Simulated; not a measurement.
LiPb: the change of energy less free atoms and pressure with volume scale

Periodic Kohn-Sham DFT of a crystal at fixed atoms, scaled to volume_scale times the given cell; pressure positive in compression, energy less spherical unpolarised free atoms, largest_vzz the field gradient of largest size among the nuclei. The results are calculated, by an electronic-structure code.

The cell before it is scaled or strained (space group R-3m, No. 166):
```
CELL_PARAMETERS angstrom
2.49350 1.43960 2.06270
-2.49350 1.43960 2.06270
0.00000 -2.87920 2.06270
ATOMIC_POSITIONS crystal
Li 0.50000 0.50000 0.50000
Pb 0.00000 0.00000 0.00000
```

Settings of every row: method all-electron LAPW; functional PBE; relativity scalar; k mesh 10x10x10; filling fermi-dirac; smearing width 0.03 eV; basis error target 1 meV/atom; nucleus gaussian.

Atom start moment: 0 on all atoms.

Limits: no spin-orbit coupling on heavy atoms.

| row | volume scale | V (Å³/atom) | energy less free atoms (eV/atom) | pressure (GPa) |
| --- | --- | --- | --- | --- |
| 1 | 0.9405 | 20.891 | -2.99 | 3.272 |
| 2 | 0.97 | 21.547 | -3.0005 | 1.915 |
| 3 | 1 | 22.213 | -3.006 | 0.745 |
| 4 | 1.03 | 22.879 | ? | ? |
| 5 | 1.06 | 23.546 | -3.0042 | -1.055 |

Question: what energy less free atoms and pressure should row 4 give?

Worked fit of energy less free atoms. Take u = (V_r/V)^(2/3) − 1 with V_r = 21.88 Å³ an atom, which is twice the finite (Eulerian) strain; such expansions in the strain, on which the Birch-Murnaghan equation of state is built, carry the rest volume and the bulk modulus. The shown rows have u = 0.03132, 0.01028, -0.01002, -0.04774. Least squares give energy less free atoms = −3.00385 + 0.2699 × u + 5.501 × u² eV/atom; a straight line predicts inner rows, each left out in turn, worse (root mean square 0.0054 against 9.3e-06 eV/atom). All shown rows lie on it to the printed digit. Its lowest point lies at u = -0.0245, or V = 22.71 Å³ an atom, and the curvature there gives the bulk modulus at fixed shape and fractions, B = (4/9)(1 + u)² E″(u)/V = 32.8 GPa. Letting shape and atoms relax would as a rule lower it, by much in layered, chain or molecular crystals. The withheld row has u = -0.02933, so the fit gives −3.00385 + 0.2699 × (-0.02933) + 5.501 × (-0.02933)² = -3.0070 eV/atom.

The calculation gave -3.0069 eV/atom. The fit lies 0.0001 eV/atom (0.59 % of the column's range) below it, one unit of the last digit.

Worked fit of pressure. Take u = (V_r/V)^(2/3) − 1 with V_r = 21.88 Å³ an atom, which is twice the finite (Eulerian) strain; such expansions in the strain, on which the Birch-Murnaghan equation of state is built, carry the rest volume and the bulk modulus. The shown rows have u = 0.03132, 0.01028, -0.01002, -0.04774. Least squares give pressure = 1.305 + 57.514 × u + 169.2 × u² GPa; a straight line predicts inner rows, each left out in turn, worse (root mean square 0.17 against 0.0018 GPa). The rows lie off it by 0.000, 0.001, -0.001, 0.000. The pressure vanishes at u = -0.0244, or V = 22.71 Å³ an atom, and there the bulk modulus at fixed shape and fractions is B = −V dP/dV = (2/3)(1 + u) dP/du = 32 GPa. Letting shape and atoms relax would as a rule lower it, by much in layered, chain or molecular crystals. The withheld row has u = -0.02933, so the fit gives 1.305 + 57.514 × (-0.02933) + 169.2 × (-0.02933)² = -0.236 GPa.

The calculation gave -0.239 GPa. The fit lies 0.003 GPa (1.3 % of the value, 0.069 % of the column's range) above it; its largest miss of a shown row is 0.001 GPa.

Cost: 5 timed runs behind this (inputs of 2 atoms) took 14 to 21 s of wall time each (median 17 s), on one thread (processor not recorded). Launch command: `dft run input.yaml --threads 1 --pin off --max-ram 2048MiB --backend cpu --events-out ev --progress --plain --runs-dir out`. The program was a development build.
